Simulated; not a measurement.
**Calculation log, LiPt (P-6m2) (phonons)**

Method: PBEsol, PAW on the program's default frozen-core files (fitted under PBE), scalar-relativistic.

Cell and atoms were relaxed beforehand by PAW with this functional.

Command line:

```sh
dft run input.yaml --threads 2 --pin off --max-ram 6144MiB --backend cpu --events-out ev --progress --plain --runs-dir out
```

input.yaml:

```yaml
crystal:
  lattice:
    - [2.72245236832, 0.0, 0.0]
    - [-1.36122618416, 2.35771291156, 0.0]
    - [0.0, 0.0, 4.19518924359]
  atoms:
    - { symbol: Li, position: [0.0, 0.0, 0.5] }
    - { symbol: Pt, position: [0.666666666667, 0.333333333333, 0.0] }
kpoints:
  mp_grid: { grid: [16, 16, 10] }
scf:
  occupations: { method: fermi_dirac, width: 0.08 }
hamiltonian:
  xc: pbesol
  pseudopotentials: { kind: paw }
phonons:
  qmesh: [2, 2, 2]
  qpath:
    path:
      - [0.0, 0.0, 0.0]
      - [0.5, 0.0, 0.0]
      - [0.3333333333, 0.3333333333, 0.0]
      - [0.0, 0.0, 0.0]
      - [0.0, 0.0, 0.5]
      - [0.5, 0.0, 0.5]
      - [0.3333333333, 0.3333333333, 0.5]
      - [0.0, 0.0, 0.5]
      - [0.5, 0.0, 0.5]
    npoints: 6
  temperatures: { t_min: 0, t_max: 1000, t_step: 100 }
```

Output (shortened where marked):

```
Warning: RAYON_NUM_THREADS=2 ignored (pool sized by the plan → 2); use --threads N
Engine: dft, x86_64-unknown-linux-gnu
Pseudopotentials: kind: paw
Pseudopotential: Li, paw, valence charge 3, recommended cutoff 420 eV (normal), Li.paw
Pseudopotential: Pt, paw, valence charge 18, recommended cutoff 420 eV (normal), Pt.paw
Functional definition: PBEsol
  exchange = pbesol_x
  correlation = pbesol_c
Crystal: 8 atoms, lattice volume = 107.712 Å³
Basis set: ecut = 420 eV, 2099 PW (Γ), FFT grids on a1, a1+a2, a3, exchange–correlation on 40×64×120 points (8 copies of the dense FFT grid, shifted against one another)
Bands: 52, of which v1, the nominal top of the filled ones, is band 42 counted from 1 (41 counted from 0)
Symmetry: 16 space group operations
k-points: 123 of 640 (time reversal used)
Non-local potential: Li, projectors of the file, l = 0: 3, l = 1: 2, l = 2: 1
Non-local potential: Pt, projectors of the file, l = 0: 3, l = 1: 2, l = 2: 2, l = 3: 1
PAW form: soft (Blöchl's): semilocal exchange-correlation on the pseudo side does not see the compensation charge
PAW frozen core: Pt, regenerated for the run's functional, and the local potential with it (the file was generated under x = pbe(κ = 0.804, μ = 0.2195149727645171), c = pbe(β = 0.06672455060314922))
PAW one-centre angular grid: Li, 110 points (default); XC on 64 Gauss nodes
PAW one-centre angular grid: Pt, 590 points (default); XC on 64 Gauss nodes
Initial density: handed on by an earlier stage of this run
Initial wavefunctions: those handed on with the density
Functional: x = pbesol(κ = 0.804, μ = 0.12345679012345678), c = pbesol(β = 0.046)
SCF iter   1: F=—  HF=-50351.853687 eV  |F-HF|=—  |Δ(HF+E_count)|=         —  Δρ=1.78e-7  dr2=1.39e-11  ethr=1.00e-12  ⟨swp⟩=4.3  Hψ=17556  notcnv=0
preconditioner: auto → Kerker (q_TF=auto, 2.618 Å⁻¹)  [metal: Δε(μ)=0.025 eV  Ē_g=7.822 eV  σ=0.080 eV  W_gap=0.08  n_scr=26 (ndim 8)  ℏωp=23.7 eV  f_vac=0.000  D(μ)=3.26/eV (n_scr^D=18)]
[... 82 lines left out ...]
E sigma→0 (E₀):  -50351.820951 eV
Entropy (-TS):   -0.065473 eV (-8.184 meV/atom)
Fermi energy:    14.160806 eV
--- Per-component energies (eV) ---
  E_band       = -1363.682495
  E_kinetic    = 2647.962695
  E_local      = -9552.353352  (includes V_loc(G=0)·N_el)
  E_nonlocal   = 677.999603
  E_hartree    = 3673.122330
  E_xc         = -1087.401248
  E_vxc        = -1269.391256  (∫ρ·V_xc dr)
  E_paw        = -37344.807978  (= ΣΔE_a)
  E_vpaw       = -1214.145551  (= ΣTr[D̂ρ^β])
  E_aug_tail   = 0.000725  (compensation charges beyond the density's cutoff)
  E_ewald      = -9367.458914
  E_core_change = 1.147925  (= ΣΔE_core)
  E_smearing   = -0.065473  (= −TS)
  E_closure    = -0.000000  (closes the sum)
  Σ components = -50351.853687   (vs F -50351.853687, Δ=0.00e0)
--- Forces (eV/Å), atoms counted from 1 ---
  atom   1  Li    -0.00000000    -0.00000001     0.00000000
  atom   2  Pt     0.00000000     0.00000000    -0.00000000
  atom   3  Li    -0.00000000    -0.00000001     0.00000000
  atom   4  Pt     0.00000000     0.00000000    -0.00000000
  atom   5  Li     0.00000000    -0.00000001     0.00000000
  atom   6  Pt     0.00000000     0.00000000     0.00000000
  atom   7  Li     0.00000000    -0.00000001     0.00000000
  atom   8  Pt     0.00000000     0.00000000     0.00000000
  max |Σ_I F_I| component: 2.64e-8 eV/Å
--- Phonons: 6 displaced members + reference (amplitude 0.0025 Å, Σ member SCF iterations 47) ---
  symmetry images taken by strict's conditions (phonons.symmetry_images: auto; settled by no image being taken that strict refuses)
  ASR residual: 4.551e-4 → 0.000e0 eV/Å²; symmetrization residual: 9.067e-5 eV/Å²
  largest component of a force at the reference: 9.7e-9 eV/Å
  ASR residual per site (eV/Å²): 4.55e-4 4.39e-4
  Γ frequencies (cm⁻¹): 0.00 0.00 0.00 204.51 204.51 434.33
--- Phonons (by wavevector): 4 wavevectors in 1 supercell ---
  supercell 1 (4 cells, vectors [1, 0, 0], [0, 2, 0], [0, 0, 2] in multiples of the cell's): 6 displaced members by 0.0025 Å; free energy -50351.853687 eV; taken off its force constants: by the sum rule 4.6e-4, by the ...
  q = [0.0000, 0.0000, 0.0000] (star 1, supercell 1; hermiticity 9.93e-18, symmetrization 3.53e-6): -0.00 0.00 0.00 204.51 204.51 434.33
  q = [0.0000, 0.0000, -0.5000] (star 1, supercell 1; hermiticity 5.09e-17, symmetrization 1.06e-5): 38.93 38.93 96.06 199.06 199.06 476.76
  q = [0.0000, -0.5000, 0.0000] (star 3, supercell 1; hermiticity 2.20e-16, symmetrization 9.93e-18): 106.38 108.00 170.67 278.75 425.44 476.14
  q = [0.0000, -0.5000, -0.5000] (star 3, supercell 1; hermiticity 2.28e-16, symmetrization 4.97e-18): 111.16 117.18 162.58 279.31 427.45 437.39
  joined force constants: q→R imaginary residual 3.50e-18
  density of states and harmonic sums: on the 26×26×16 q-mesh, interpolated from the force constants of a 2×2×2 supercell (no non-analytic term)
  largest difference from the sums on the solved wave vectors: F 6.00e-2 eV, S 9.23e-5 and C_V 3.23e-5 eV/K
```

The run converged.

Harmonic thermodynamics:

Harmonic phonons of a crystal by Kohn-Sham DFT at the given cell, standard atomic masses, acoustic sum rule imposed; negative wavenumbers are unstable modes; sums over wave vectors interpolated from the q mesh.

* Zero point energy: 44.67 meV/atom

```csv
temperature (K),phonon heat capacity (k_B/atom),phonon entropy (k_B/atom),phonon free energy (meV/atom)
100,1.461,1.083,41.19
200,2.281,2.386,26.01
300,2.62,3.385,0.95
400,2.772,4.163,-31.7
500,2.849,4.79,-70.37
600,2.893,5.314,-114
700,2.921,5.762,-161.7
800,2.939,6.153,-213.1
900,2.951,6.5,-267.6
1000,2.96,6.812,-325
```

### Zone-centre phonons

Optical zone-centre levels upwards with Mulliken labels, activity, and the element with most of the kinetic energy.

* Point group: -6m2

| number | phonon wavenumber (cm⁻¹) | label | infrared | raman | lead element |
| --- | --- | --- | --- | --- | --- |
| 1 | 204.5 | E' | yes | yes | Li |
| 2 | 434.3 | A2'' | yes | no | Li |

### Phonons on the q mesh

One row a degenerate set, branches counted upwards.

```json
{
  "Unstable phonons": "no"
}
```

| point | q a (r.l.u.) | q b (r.l.u.) | q c (r.l.u.) | branch | phonon wavenumber (cm⁻¹) | degeneracy |
| --- | --- | --- | --- | --- | --- | --- |
| Gamma | 0 | 0 | 0 | 4 | 204.5 | 2 |
| Gamma | 0 | 0 | 0 | 6 | 434.3 | 1 |
| M | 0.5 | 0 | 0 | 1 | 106.4 | 1 |
| M | 0.5 | 0 | 0 | 2 | 108 | 1 |
| M | 0.5 | 0 | 0 | 3 | 170.7 | 1 |
| M | 0.5 | 0 | 0 | 4 | 278.8 | 1 |
| M | 0.5 | 0 | 0 | 5 | 425.4 | 1 |
| M | 0.5 | 0 | 0 | 6 | 476.1 | 1 |
| A | 0 | 0 | 0.5 | 1 | 38.9 | 2 |
| A | 0 | 0 | 0.5 | 3 | 96.1 | 1 |
| A | 0 | 0 | 0.5 | 4 | 199.1 | 2 |
| A | 0 | 0 | 0.5 | 6 | 476.8 | 1 |
| L | 0.5 | 0 | 0.5 | 1 | 111.2 | 1 |
| L | 0.5 | 0 | 0.5 | 2 | 117.2 | 1 |
| L | 0.5 | 0 | 0.5 | 3 | 162.6 | 1 |
| L | 0.5 | 0 | 0.5 | 4 | 279.3 | 1 |
| L | 0.5 | 0 | 0.5 | 5 | 427.4 | 1 |
| L | 0.5 | 0 | 0.5 | 6 | 437.4 | 1 |

Known limits: frozen-core PAW files fitted under PBE, their cores solved anew for the functional of the run; responses of metals move with mesh and smearing; no spin-orbit coupling on heavy atoms; coarse q mesh; activity by symmetry alone, a metal screens infrared modes.

Time and hardware: 2.9 min on 2 threads of Intel(R) Xeon(R) Platinum 8488C (Sapphire Rapids), on a shared host, peak memory 1.3 GiB.
